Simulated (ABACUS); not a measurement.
# BaZn2As2 (I4/mmm) in ABACUS: further runs

One crystal, BaZn2As2, is run at these levels: LDA, PBEsol; tasks: single point.

Program: ABACUS 3.10.1. These are calculated values, not measurements. Logs are shortened: lines on timing, memory, paths and dates and some standing lists are left out, and cuts for length are marked.

### Step 1. Starting point

The structure is tetragonal, space group I4/mmm (No. 139). The conventional cell has a = 4.108 Å, b = 4.108 Å, c = 13.622 Å, α = 90.00°, β = 90.00°, γ = 90.00°. Ba (site symmetry 4/mmm) is surrounded by 8 As at 3.46 Å and 8 Zn at 3.98 Å. As (site symmetry 4mm) is surrounded by 4 Zn at 2.55 Å. Around Zn (site symmetry -4m2) lie 4 As at 2.55 Å and 4 Zn at 2.90 Å.

The cell is a database's computed one.

### Step 2. Single point, LDA

File run_abacus.py:

```python
"""ABACUS run from a structure file: ASE reads it, the script writes STRU, KPT and INPUT."""
import re
import subprocess
from ase.io import read
from ase.units import Bohr

atoms = read("BaZn2As2.xyz")
atoms = atoms[(-atoms.numbers).argsort(kind="stable")]  # ABACUS lists atoms element by element
pseudo = {'Ba': 'Ba.upf', 'As': 'As.upf', 'Zn': 'Zn.upf'}
orbital = {}
magmoms = None
kmesh = [7, 7, 7]
params = {
    'suffix': 'BaZn2As2',
    'calculation': 'scf',
    'basis_type': 'pw',
    'pseudo_dir': './',
    'symmetry': 1,
    'dft_functional': 'pz',
    'ecutwfc': 84,
    'pseudo_rcut': 7,
    'nspin': 1,
    'nbands': 54,
    'ks_solver': 'dav',
    'smearing_method': 'fd',
    'smearing_sigma': 0.00367493,
    'scf_thr': 1e-08,
    'scf_nmax': 100,
    'mixing_type': 'broyden',
    'mixing_beta': 0.7,
    'cal_force': 1,
    'cal_stress': 1,
    'out_chg': 1,
    'kpar': 4,
}

symbols = atoms.get_chemical_symbols()
elements = list(dict.fromkeys(symbols))
lines = ["ATOMIC_SPECIES"] + [f"{e} {atoms.get_masses()[symbols.index(e)]:.4f} {pseudo[e]}" for e in elements]
if orbital:
    lines += ["", "NUMERICAL_ORBITAL"] + [orbital[e] for e in elements]
lines += ["", "LATTICE_CONSTANT", f"{1 / Bohr:.10f}", "", "LATTICE_VECTORS"]
lines += [" ".join(f"{x:.10f}" for x in v) for v in atoms.cell]
lines += ["", "ATOMIC_POSITIONS", "Direct"]
for e in elements:
    lines += ["", e, "0.0", str(symbols.count(e))]
    for i, p in enumerate(atoms.get_scaled_positions(wrap=False)):
        if symbols[i] == e:
            mag = "" if magmoms is None else " mag " + " ".join(str(x) for x in (magmoms[i] if isinstance(magmoms[i], list) else [magmoms[i]]))
            lines.append(" ".join(f"{x:.10f}" for x in p) + " 1 1 1" + mag)
open("STRU", "w").write("\n".join(lines) + "\n")
open("KPT", "w").write("K_POINTS\n0\nGamma\n%d %d %d 0 0 0\n" % tuple(kmesh))
open("INPUT", "w").write("INPUT_PARAMETERS\n" + "".join(f"{k:<20s}{v}\n" for k, v in params.items()))

done = subprocess.run(['mpirun', '-np', '4', 'abacus'])
if done.returncode:
    raise SystemExit(done.returncode)
log = open("OUT.BaZn2As2/running_scf.log").read()
print("final energy (eV):", re.findall(r"FINAL_ETOT_IS (\S+)", log))
```

File BaZn2As2.xyz:

```xyz
5
Lattice="-2.0537858606 2.0537858606 6.8109733398 2.0537858606 -2.0537858606 6.8109733398 2.0537858606 2.0537858606 -6.8109733398" Properties=species:S:1:pos:R:3 pbc="T T T"
Ba     0.0000000000      0.0000000000      0.0000000000
As     0.0000000000      0.0000000000      4.9228233232
As     0.0000000000      0.0000000000      8.6991233564
Zn     2.0537858606      0.0000000000      3.4054866699
Zn     0.0000000000      2.0537858606      3.4054866699
```

Potentials or basis: PseudoDojo NC SR 0.4.1 LDA standard, plane waves.

Run with:

```
$ OMP_NUM_THREADS=1 python run_abacus.py > log
```

running log:

```text
ABACUS v3.10.1

               Atomic-orbital Based Ab-initio Computation at UStc

 ------------------------------------------------------------------------------------

 READING GENERAL INFORMATION
                           global_out_dir = OUT.BaZn2As2/
                           global_in_card = INPUT
                               pseudo_dir = ./
                              orbital_dir =
                                    DSIZE = 4
                                    GSIZE = 1

 READING UNITCELL INFORMATION
                                    ntype = 3
                  lattice constant (Bohr) = 1.88973
              lattice constant (Angstrom) = 1

 READING ATOM TYPE 1
                               atom label = Ba
                      L=0, number of zeta = 1
                      L=1, number of zeta = 1
                      L=2, number of zeta = 1
             number of atom for this type = 1

 READING ATOM TYPE 2
                               atom label = As
                      L=0, number of zeta = 1
                      L=1, number of zeta = 1
                      L=2, number of zeta = 1
             number of atom for this type = 2

 READING ATOM TYPE 3
                               atom label = Zn
                      L=0, number of zeta = 1
                      L=1, number of zeta = 1
                      L=2, number of zeta = 1
             number of atom for this type = 2

                        TOTAL ATOM NUMBER = 5
DIRECT COORDINATES
    atom                   x                   y                   z     mag                  vx                  vy                  vz
taud_Ba1            0.0000000000        0.0000000000        0.0000000000  0.0000        0.0000000000        0.0000000000        0.0000000000
taud_As1            0.3613891200        0.3613891200        0.0000000000  0.0000        0.0000000000        0.0000000000        0.0000000000
taud_As2            0.6386108800        0.6386108800        0.0000000000  0.0000        0.0000000000        0.0000000000        0.0000000000
taud_Zn1            0.2500000000        0.7500000000        0.5000000000  0.0000        0.0000000000        0.0000000000        0.0000000000
taud_Zn2            0.7500000000        0.2500000000        0.5000000000  0.0000        0.0000000000        0.0000000000        0.0000000000

                          Volume (Bohr^3) = 775.49
                             Volume (A^3) = 114.916

 Lattice vectors: (Cartesian coordinate: in unit of a_0)
             -2.05379            +2.05379            +6.81097
             +2.05379            -2.05379            +6.81097
             +2.05379            +2.05379            -6.81097
 Reciprocal vectors: (Cartesian coordinate: in unit of 2 pi/a_0)
                   +0           +0.243453          +0.0734109
            +0.243453                  +0          +0.0734109
            +0.243453           +0.243453                  +0
 The esolver type has been set to : ksdft_pw

                PAO radial cut off (Bohr) = 7

 Read in pseudopotential file is Ba.upf
                     pseudopotential type = NC
          exchange-correlation functional = SLAPWNOGXNOGC
                 nonlocal core correction = 1
                        valence electrons = 10
                                     lmax = 2
                           number of zeta = 3
                     number of projectors = 6
                           L of projector = 0
                           L of projector = 0
                           L of projector = 1
                           L of projector = 1
                           L of projector = 2
                           L of projector = 2
 XC functional updated to : pz
          exchange-correlation functional = PZ
                PAO radial cut off (Bohr) = 7

 Read in pseudopotential file is As.upf
                     pseudopotential type = NC
          exchange-correlation functional = SLAPWNOGXNOGC
                 nonlocal core correction = 1
                        valence electrons = 15
                                     lmax = 2
                           number of zeta = 3
                     number of projectors = 6
                           L of projector = 0
                           L of projector = 0
                           L of projector = 1
                           L of projector = 1
                           L of projector = 2
                           L of projector = 2
 XC functional updated to : pz
          exchange-correlation functional = PZ
                PAO radial cut off (Bohr) = 7

 Read in pseudopotential file is Zn.upf
                     pseudopotential type = NC
          exchange-correlation functional = SLAPWNOGXNOGC
                 nonlocal core correction = 1
                        valence electrons = 20
                                     lmax = 2
                           number of zeta = 4
                     number of projectors = 6
                           L of projector = 0
[... 96 lines left out ...]
                       right hand lattice = 1
(for k-lattice: )
                             BRAVAIS TYPE = 6
                     BRAVAIS LATTICE NAME = 06. Tetrogonal I (body-centered)
                                    ibrav = 6
                       right hand lattice = 1
                        ROTATION MATRICES = 16
                               nkstot_ibz = 40
K-POINTS REDUCTION ACCORDING TO SYMMETRY
     IBZ    DIRECT_X    DIRECT_Y    DIRECT_Z  WEIGHT  ibz2bz
       1  0.00000000  0.00000000  0.00000000  0.0029       0
       2 -0.14285714  0.00000000  0.14285714  0.0233       1
       3 -0.28571429  0.00000000  0.28571429  0.0233       2
       4 -0.42857143  0.00000000  0.42857143  0.0233       3
       5 -0.14285714 -0.14285714  0.28571429  0.0233       8
       6 -0.14285714 -0.28571429  0.42857143  0.0466       9
[... 22 lines left out ...]
      29  0.42857143  0.14285714 -0.42857143  0.0233      83
      30  0.28571429  0.28571429 -0.42857143  0.0233      89
[... 10 further k points ...]

                               nkstot now = 40
[... K-POINTS DIRECT COORDINATES: 40 rows ...]

           k-point number in this process = 10
       minimum distributed K point number = 10
[... stars of the k points ...]

[... K-POINTS CARTESIAN COORDINATES: 10 rows ...]

[... K-POINTS DIRECT COORDINATES: 10 rows ...]

 SETUP PLANE WAVES FOR WAVE FUNCTIONS
     energy cutoff for wavefunc (unit:Ry) = 84
              fft grid for wave functions = [ 81, 81, 81 ]
                    number of plane waves = 13193
                         number of sticks = 1129

 PARALLEL PW FOR WAVE FUNCTIONS
     PROC   COLUMNS(POT)             PW
        1           1129          13193
 --------------- sum -------------------
        1           1129          13193

 SETUP NONLOCAL PSEUDOPOTENTIALS IN PLANE WAVE BASIS
 Ba non-local projectors:
 projector 1 L=0
 projector 2 L=0
 projector 3 L=1
 projector 4 L=1
 projector 5 L=2
 projector 6 L=2
 As non-local projectors:
 projector 1 L=0
 projector 2 L=0
 projector 3 L=1
 projector 4 L=1
 projector 5 L=2
 projector 6 L=2
 Zn non-local projectors:
 projector 1 L=0
 projector 2 L=0
 projector 3 L=1
 projector 4 L=1
 projector 5 L=2
 projector 6 L=2
      TOTAL NUMBER OF NONLOCAL PROJECTORS = 90

 Init Non-Local PseudoPotential table :
 Init Non-Local-Pseudopotential done.

                                     npwx = 10102

 Make real space PAO into reciprocal space.
       max mesh points in Pseudopotential = 701
     dq(describe PAO in reciprocal space) = 0.01
                                    max q = 1104

 number of pseudo atomic orbitals for Ba is 3
WARNING: norm of atomic wavefunction # 2 of atomic type Ba is 0.999994, renormalized
WARNING: norm of atomic wavefunction # 3 of atomic type Ba is 0.951606, renormalized

 number of pseudo atomic orbitals for As is 3
WARNING: norm of atomic wavefunction # 2 of atomic type As is 0.999981, renormalized
WARNING: norm of atomic wavefunction # 3 of atomic type As is 0.998566, renormalized

 number of pseudo atomic orbitals for Zn is 4
WARNING: norm of atomic wavefunction # 3 of atomic type Zn is 0.999997, renormalized
WARNING: norm of atomic wavefunction # 4 of atomic type Zn is 0.998643, renormalized

 -------------------------------------------
 SELF-CONSISTENT
 -------------------------------------------

                                 init_chg = atomic

 PW ALGORITHM --------------- ION=   1  ELEC=   1--------------------------------

 Notice: Threshold on eigenvalues was too large.
 hsover_error=0.8 > DRHO=0.240231
 Origin diag ethr = 0.01
 New diag ethr = 0.000300288

 Density error is 0.245273876463
                          Error Threshold = 0.00030028849437
----------------------------------------------------------
     Energy           Rydberg                 eV
----------------------------------------------------------
 E_KohnSham     -1316.0181025021     -17905.3448651765
 E_Harris       -1323.2702076976     -18004.0148183311
 E_Fermi        0.7924548198         10.7819009572
----------------------------------------------------------
[... 75 lines left out ...]
 Density error is 1.30226904979e-09
                          Error Threshold = 2.22623291663e-11
----------------------------------------------------------
     Energy           Rydberg                 eV
----------------------------------------------------------
 E_KohnSham     -1316.0968693961     -17906.4165437492
 E_KS(sigma->0) -1316.0967513146     -17906.4149371670
 E_Harris       -1316.0968030443     -17906.4156409859
 E_band         -121.2460945003      -1649.6377454508
 E_one_elec     -1111.7955673955     -15126.7547277216
 E_Hartree      582.6802888547       7927.7720407099
 E_xc           -195.4231738495      -2658.8686855981
 E_Ewald        -591.5581808427      -8048.5619579750
 E_entropy(-TS) -0.0002361631        -0.0032131645
 E_descf        0.0000000000         0.0000000000
 E_exx          0.0000000000         0.0000000000
 E_Fermi        0.8036096282         10.9336699116
----------------------------------------------------------

 charge density convergence is achieved
 final etot is -17906.416544 eV
 EFERMI = 10.933669912 eV

 STATE ENERGY(eV) AND OCCUPATIONS    NSPIN == 1
 1/10 kpoint (Cartesian) = 0.0000 0.0000 0.0000 (10065 pws)
       1       -114.518     0.00583090
       2       -114.517     0.00583090
       3       -69.1372     0.00583090
       4       -69.1372     0.00583090
       5       -69.1313     0.00583090
       6       -69.1313     0.00583090
[... 326 lines left out ...]
      53        19.0064    7.09842e-72
      54        19.7935    1.03377e-78

[... levels at 4 further k points ...]

------------------------------------------------------------------------------------------
 TOTAL-FORCE (eV/Angstrom)
------------------------------------------------------------------------------------------
                       Ba1         0.0000000000         0.0000000000         0.0000000000
                       As1         0.0000000000         0.0000000000         0.0022518036
                       As2         0.0000000000         0.0000000000        -0.0022518036
                       Zn1         0.0000000000         0.0000000000         0.0000000000
                       Zn2         0.0000000000         0.0000000000         0.0000000000
------------------------------------------------------------------------------------------

----------------------------------------------------------------
 TOTAL-STRESS (KBAR)
----------------------------------------------------------------
       -33.7057275635         0.0000000000        -0.0000000000
         0.0000000000       -33.7057275635         0.0000000000
         0.0000000000         0.0000000000       -36.8657399237
----------------------------------------------------------------
 TOTAL-PRESSURE: -34.759065 KBAR

 --------------------------------------------
 !FINAL_ETOT_IS -17906.4165437492265482 eV
 --------------------------------------------
```

It took 2.1 min on 4 MPI ranks of AMD EPYC 9R45 (Zen 5), shared host; peak memory 1.5 GiB.

Results:

| Quantity | Value |
| --- | --- |
| Free energy | -17906.4165 eV |
| Pressure | -3.5 GPa |
| Band gap on the k mesh | none (metal or under the smearing width) |

Forces in eV/Å, atoms in the order of the input:
```
Ba   0.000  0.000  0.000
As   0.000  0.000  0.002
As   0.000  0.000 -0.002
Zn   0.000  0.000  0.000
Zn   0.000  0.000  0.000
```

Levels at points of the mesh, in eV from the Fermi level:
| k point | band 38 | band 39 | band 40 | band 41 | band 42 | band 43 |
| --- | --- | --- | --- | --- | --- | --- |
| (0.00, 0.00, 0.00) | -0.03 | -0.03 | 0.20 | 0.31 | 0.67 | 1.17 |

Caveat: this release of the barium file is off.

[end of part 1 of 2]
